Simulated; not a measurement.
## Phonon dispersion of ZnCdS2

These are results of an electronic-structure code, DFT PBE, scalar-relativistic, plane waves, PAW, not measurements. Settings: 420 eV plane-wave cutoff, Γ-centred 8×8×6 mesh, fixed occupations. No spin polarisation. Phonons by linear response, acoustic sum rule imposed.

The cell, relaxed at this level:
```
Zn Cd S
1.0
     3.99627    0.00000    0.00000
     0.00000    3.99627    0.00000
     0.00000    0.00000    5.74512
Zn Cd S
1 1 2
Direct
  0.00000 0.00000 0.50000
  0.50000 0.50000 0.00000
  0.50000 0.00000 0.27514
  0.00000 0.50000 0.72486
```

It was relaxed at this level from a Materials Project cell. The q mesh is coarse, so values between its points are rough. The run warned that its linear response isn't converged on this k mesh, so dielectric tensors, Born charges and infrared intensities are rough, and the frequencies may be too.

Force constants from linear response on a 2×2×1 q mesh.

(1) Is the structure dynamically stable on this mesh?

(2) Give the frequencies (cm⁻¹; i marks imaginary ones) at the irreducible q points, in fractions of the reciprocal vectors, the Γ row without the LO field.

Answers

(1) Yes, on this mesh: no mode is imaginary. Between the mesh points the interpolation dips to 17i cm⁻¹.

(2)
```tsv
q	star	frequencies
0.000 0.000 0.000	1	0 0 0 69 69 172 232 232 242 271 271 291
0.000 -0.500 0.000	2	51 69 79 84 136 151 246 255 270 272 292 301
-0.500 -0.500 0.000	1	57 67 67 87 174 174 263 273 273 277 286 289
```

Time and hardware: the PBE phonon run behind this needed 22 min on one thread of Arm Neoverse V2, with a peak memory of 1.9 GiB. Command: `dft run input.yaml --threads 1 --pin off --max-ram 2560MiB --backend cpu --events-out ev --progress --plain --runs-dir out`. The host was shared, and the program was a development build.
